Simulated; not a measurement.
**CdSiP2 (I-42d), work and stress of cleavage**

Computed with DFT PBEsol, scalar-relativistic, plane waves, PAW. Cutoff 420 eV, Γ-centred 5×5×3 k-points, Gaussian smearing of 0.05 eV. No spin polarisation. Energies are free energies at this smearing, counted from the undisturbed cell; pressure is positive in compression.

The starting cell (relaxed at this level; it needn't be the usual structure):

```
Cd Si P
1.0
    -5.64421    0.00000    0.00000
     0.00000   -5.64421    0.00000
     0.00000    0.00000   10.49938
Cd Si P
4 4 8
Cartesian
  -2.8221 0.0000 7.2183
  0.0000 -2.8221 1.9686
  -2.8221 -2.8221 4.5935
  0.0000 0.0000 9.8432
  0.0000 0.0000 4.5935
  -2.8221 -2.8221 9.8432
  0.0000 -2.8221 7.2183
  -2.8221 0.0000 1.9686
  -1.6521 -1.4111 0.6562
  -4.4742 -4.2332 5.9059
  -1.4111 -3.9921 8.5307
  -4.2332 -1.1700 3.2811
  -1.1700 -1.4111 5.9059
  -3.9921 -4.2332 0.6562
  -1.4111 -4.4742 3.2811
  -4.2332 -1.6521 8.5307
```

The cut lies on the cell's a–b face, a (0 0 1) plane (indices in the standard cell, whose axes needn't be the Cartesian ones shown) of area 31.86 Å², between layers 1.31 Å apart. Vector c is lengthened by d along the normal with the atoms' Cartesian places fixed: one unrelaxed cut a cell. The traction is positive where the two halves pull on each other.

| d (Å) | energy (J/m²) | traction (GPa) |
| --- | --- | --- |
| -0.30 | 0.32 | -21.7 |
| -0.15 | 0.08 | -10.6 |
| 0.00 | 0.00 | 0.0 |
| 0.25 | 0.19 | 14.1 |
| 0.50 | 0.66 | 22.6 |
| 0.75 | 1.27 | 25.7 |
| 1.00 | 1.90 | 23.6 |
| 1.50 | 2.77 | 11.7 |
| 2.00 | 3.17 | 5.4 |
| 3.00 | 3.50 | 1.7 |
| 4.50 | 3.60 | 0.2 |
| 6.00 | 3.62 | 0.1 |

Task: What are the work of separation and the cleavage stress, and do they fit the universal binding curve?

Result: The energy levels off near W ≈ 3.62 J/m² (the traction is down to 0.1 GPa), the energy of the two unrelaxed faces, 1.81 J/m² each on average. The largest sampled traction is 25.7 GPa at d = 0.75 Å, and a parabola through it and its two neighbours peaks at σ_max ≈ 25.8 GPa, d ≈ 0.78 Å. The curve E = W[1 − (1 + d/ℓ)exp(−d/ℓ)] peaks in traction at d = ℓ with σ_max = W/(eℓ); with 1 J/m² per Å = 10 GPa this W and σ_max give ℓ = 0.52 Å. A parabola through that curve at the same three d peaks at 0.41 Å, against 0.78 Å here, so the traction peaks further out than on that curve. The cut parts unlike faces (Cd/Si and P); in an ionic crystal that makes them polar, and the energy then depends on the thickness of the slab. The opened faces are metallic here, and spin polarisation, left out, could lower W. Real crystals break at far lower stress, because cracks concentrate it, and on the plane of lowest W, which needn't be this one.

The cut is rigid; relaxing the faces lowers these energies and usually the stresses.

The gap closes along the scan, which can put kinks into the curve.

Cost: 12 runs of about 14 core-minutes in all, on AMD EPYC 7B13 (Zen 3) (shared hosts).